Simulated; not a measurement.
LaSF

**The experiment.** The Crystallography Open Database holds a cell as deposited of tetragonal LaSF (space group P4/nmm), temperature not stated (2001): a, c = 4.040, 6.970 Å, 18.96 Å³/atom.

Level of theory: DFT, HSE06, scalar-relativistic, no spin polarisation; plane waves to 420 eV with PAW datasets, 4×4×4 k-mesh, Gaussian smearing of 0.05 eV. The datasets are the program's generated set soft_2.

```xyz
6
Lattice="4.0393 0.0000 0.0000 0.0000 4.0393 0.0000 0.0000 0.0000 6.9855" Properties=species:S:1:pos:R:3 pbc="T T T"
La    2.0196    0.0000    1.6112
La    0.0000    2.0196    5.3743
S     2.0196    0.0000    4.5407
S     0.0000    2.0196    2.4448
F     0.0000    0.0000    0.0000
F     2.0196    2.0196    0.0000
```

The chain of runs began from a cell as deposited in COD, expanded in volume.

The cell above was scaled in volume, and shape and atoms were relaxed at each volume within its symmetry. Energies are counted from the cell above.

The volume is at zero pressure for this level.

```
V (Å³/atom)  ΔE (meV/atom)  P (GPa)  gap on the mesh (eV)
      18.24            9.9      4.4                  2.28
      18.62            2.4      2.1                  2.33
      19.00            0.0      0.0                  2.37
      19.38            2.2     -1.9                  2.41
      19.76              ?        ?                     ?
```

Q: Fill in the withheld row.

A: ΔE (meV/atom): 8.6, P (GPa): -3.5, gap on the mesh (eV): 2.44.

Q: What do the points give for the equilibrium volume, the bulk modulus and its pressure derivative (third-order Birch–Murnaghan)?

A: V0 = 19.00 Å³/atom, B0 = 97 GPa, B0′ = 4.4.

B0·V0 = 97.3 GPa × 19.00 Å³ = 11.54 eV/atom sets the scale: near the minimum ΔE ≈ ½ B0 V0 x², with x = V/V0 − 1, and a pressure of 1.0 GPa squeezes the volume by about 1 %. At the ends of the curve: x = −4.0 % predicts 9.2 meV/atom and the run gives 9.9; x = +4.0 % predicts 9.2 meV/atom and the run gives 8.6. Compression costs more and expansion less than the parabola says, since the crystal stiffens as it shrinks; B0′ measures that.

**Against experiment.** HSE06 gives 4.039, 6.986 Å and 19.00 Å³/atom, +0.2 % in volume (+0.1 % in length) from the database's cell. Agreement this close is partly luck: the calculation is for a static lattice, the crystal has zero-point motion and thermal expansion, roughly 0.7 to 1.7 % in volume at 300 K (room temperature assumed) by Grüneisen's rule, γ·3k_BT/(B0·V0) with γ of 1 to 2.5.

Spin–orbit coupling, which matters for such heavy elements, is left out. Pressures of hybrids are less tightly converged.

Wall-clock times with 6 atoms in the input, where recorded: HSE06 fixed-volume relaxation (4 runs), 87 s to 2.5 min each; HSE06 single point, 7.2 min. They ran on 4 threads of Arm Neoverse V1. Launch command: `dft run input.yaml --threads 4 --pin off --max-ram 8192MiB --backend cpu --events-out ev --progress --plain --runs-dir out`. The times give a sense of scale, and aren't a controlled comparison. The hosts were shared, so the times are rough. The program was a development build.
